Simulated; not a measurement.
YSi:

```
CELL_PARAMETERS angstrom
2.14330 -5.28377 0.00000
2.14330 5.28377 0.00000
0.00000 0.00000 3.83365
ATOMIC_POSITIONS crystal
Y 0.85937 0.14063 0.25000
Y 0.14063 0.85937 0.75000
Si 0.57552 0.42448 0.25000
Si 0.42448 0.57552 0.75000
```

The cell is a database's computed one.

```yaml
Program: an electronic-structure code
Task: relaxation of cell and atoms
Functional: PBEsol
Dispersion: D3(BJ)
Potentials_or_basis: built-in PAW
Cutoff: "420 eV (not typed: the program's choice for these potentials)"
k_mesh: 7 × 7 × 7
Occupations: fermi-dirac, width 0.05 eV
Spin: no spin polarisation
```

At the start: volume 21.71 Å³/atom.

**Question.** How do energy, volume and symmetry change on relaxing?

**Answer.** It ends after 5 steps and the volume is 20.37 Å³/atom (-6.1 %); space group Cmcm (No. 63, to 0.05 Å).

Step by step:
```
step  energy change (eV)  largest force (eV/Å)  volume (Å³)
   1              0.0000                0.0619        86.83
   2             -0.0997                0.0511        82.15
   3             -0.1019                0.0272        81.48
   4             -0.1021                0.0044        81.49
   5             -0.1017                0.0044        81.49
```

Final structure:
```
Y Si
1.0
     2.09085   -5.17105    0.00000
     2.09085    5.17105    0.00000
     0.00000    0.00000    3.76869
Y Si
2 2
Direct
  0.85915 0.14085 0.25000
  0.14085 0.85915 0.75000
  0.57607 0.42393 0.25000
  0.42393 0.57607 0.75000
```

Caveat: the plane-wave basis is chosen anew once the cell has moved, so the energies of steps on either side of that aren't comparable; pairwise dispersion overbinds metals, which lowers pressure and volume; the PAW data sets come from PBE, with cores solved anew for the run's functional, which leaves a small shift of forces and pressure.

Timing: the PBEsol+D3(BJ) cell relaxation behind this (4 atoms in its input) took 24 s of wall time on 2 threads of Arm Neoverse V1, with a peak memory of 0.42 GiB. Launch command: `dft run input.yaml --threads 2 --pin off --max-ram 5632MiB --backend cpu --events-out ev --progress --plain --runs-dir out`. The host was shared with other jobs. The program was a development build.
